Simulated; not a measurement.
Set up this calculation, as the native input.

* Task: relaxation of cell and atoms
* Functional: PBEsol
* Potentials or basis: built-in PAW
* Cutoff: 420 eV (not typed: the program's choice for these potentials)
* k mesh: 9 × 9 × 9
* Occupations: fermi-dirac, width 0.05 eV
* Spin: no spin polarisation
* Target pressure: 5 GPa
* Target pressure (GPa): 5

Crystal: BaC2.

```
CELL_PARAMETERS angstrom
-2.20352 2.20352 3.63449
2.20352 -2.20352 3.63449
2.20352 2.20352 -3.63449
ATOMIC_POSITIONS crystal
Ba 0.00000 0.00000 0.00000
C 0.41299 0.41299 0.00000
C 0.58701 0.58701 0.00000
```

The cell comes from a database or a generator and needn't be the stable form of this composition.

One way to write it, as run:

input.yaml

```yaml
crystal:
  lattice:
    - [-2.203521, 2.203521, 3.634493]
    - [2.203521, -2.203521, 3.634493]
    - [2.203521, 2.203521, -3.634493]
  atoms:
    - { symbol: Ba, position: [0.0, 0.0, 0.0] }
    - { symbol: C, position: [0.412992, 0.412992, 0.0] }
    - { symbol: C, position: [0.587008, 0.587008, 0.0] }
hamiltonian:
  xc: pbesol
  pseudopotentials: { kind: paw }
kpoints:
  mp_grid: { grid: [9, 9, 9] }
scf:
  occupations: { method: fermi_dirac, width: 0.05 }
output:
  forces: true
  stress: true
  eigenvalues: true
relax:
  f_tol: 0.01
  max_steps: 40
  cell: { stress_tol: 0.05, p_target: 5.0 }
```

Potentials or basis: built-in PAW.

Command:

```sh
$ dft run input.yaml --threads 2 --pin off --max-ram 5632MiB --backend cpu --events-out ev --progress --plain --runs-dir out
```

Results of the run:

| Property | Result |
| --- | --- |
| Relaxed volume | 20.30 Å³/atom |
| Relaxed cell | a = 4.582 Å, b = 4.582 Å, c = 4.582 Å, α = 125.93°, β = 125.93°, γ = 80.00° |
| Space group after relaxing (to 0.05 Å) | I4/mmm (No. 139) |
| Energy change on relaxing (the enthalpy is what falls) | +18.2 meV/atom |
| Ionic steps | 8 |
| Pressure after relaxing | 5.0 GPa |
| Band gap on the k mesh | 1.07 eV, indirect (least direct gap 1.94 eV) |

Caveat: odd divisions of the mesh miss points on the zone boundary, where band edges often lie, so the gap on the mesh can be too wide; the plane-wave basis is chosen anew once the cell has moved, so the energies of steps on either side of that aren't comparable; spin-orbit coupling is left out, which moves the levels of the heavy elements; the PAW data sets come from PBE, with cores solved anew for the run's functional, which leaves a small shift of forces and pressure.

Wall time 13 s on 2 threads of Intel(R) Xeon(R) 6975P-C (Granite Rapids), with other jobs on the host, peak memory 0.45 GiB.
